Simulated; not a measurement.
Input and command of a plane-wave DFT calculation:

```yaml
crystal:
  lattice:
    - [2.8673640938, 0.0, 0.0]
    - [-1.4336820469, 2.4832101471, 0.0]
    - [0.0, 0.0, 7.301093588]
  atoms:
    - { symbol: Al, position: [-0.007073731, 0.0143966562, 0.1941233315] }
    - { symbol: Al, position: [-0.007073731, 0.0143966562, 0.8128457135] }
    - { symbol: O, position: [0.3616282572, 0.6090800419, 0.2699933163] }
    - { symbol: O, position: [0.6595929357, 0.3477299895, 0.0034845225] }
    - { symbol: O, position: [0.3262596024, 0.6810633229, 0.7195531162] }
basis:
  ecutwfc: 420
kpoints:
  mp_grid: { grid: [12, 12, 4] }
hamiltonian:
  xc: pbe
  dispersion: d3bj
scf:
  occupations: { method: gaussian, width: 0.05 }
output:
  forces: true
  stress: true
  eigenvalues: true
```

```bash
dft run input.yaml --threads 1 --pin off --max-ram 2560MiB --backend cpu --events-out ev --progress --plain --runs-dir out
```

Processor: Arm Neoverse V1, 1 thread, on a host shared with other jobs.

Estimate time, memory and problem size.

About 27 s on 1 thread of Arm Neoverse V1, with other jobs on the host, peak memory 0.51 GiB. It solves 17 bands at 292 k points (the mesh reduced by the symmetry that the task leaves, which can be less than the crystal's) with about 1033 plane waves, in 7 SCF iterations.
